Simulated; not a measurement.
A run of the program is set up as follows.

Contents of input.yaml:

```yaml
crystal:
  lattice:
    - [2.4153734936, 0.0, 0.0]
    - [1.2012560615, 2.3586740141, 0.0]
    - [0.0072576999, -0.0001609533, 4.2730867543]
  atoms:
    - { symbol: Fe, position: [0.13699537, 0.22948466, 0.2499991], spin: 3.0 }
    - { symbol: Fe, position: [0.86300463, 0.77051534, 0.7500009], spin: 3.0 }
hamiltonian:
  xc: pbesol
  pseudopotentials: { kind: paw }
magnetization:
  spin_polarized: true
kpoints:
  mp_grid: { grid: [12, 11, 6] }
scf:
  occupations: { method: fermi_dirac, width: 0.05 }
output:
  forces: true
  stress: true
  eigenvalues: true
```

Potentials or basis: built-in PAW.

Run with:

```console
$ dft run input.yaml --threads 2 --pin off --max-ram 5632MiB --backend cpu --events-out ev --progress --plain --runs-dir out
```

Question: Estimate the absolute moment.

Answer: 5.18 μB per cell.

Question: Predict the site moments.

Answer: Fe +2.51 μB.

Question: Predict the pressure.

Answer: -11.9 GPa.

Question: What does it give for the band gap on the k mesh?

Answer: None (metal or under the smearing width).

Stress tensor (GPa, compression positive):
```
-11.97  -0.23   0.06
 -0.23 -12.47   0.00
  0.06   0.00 -11.17
```

Caveat: the PAW data sets come from PBE, with cores solved anew for the run's functional, which leaves a small shift of forces and pressure.

Run time: the PBEsol single point behind this (2 atoms in its input) took 15 s of wall time on 2 threads of Arm Neoverse V2, with a peak memory of 0.6 GiB. The host was shared, so the time is rough. The program was a development build.
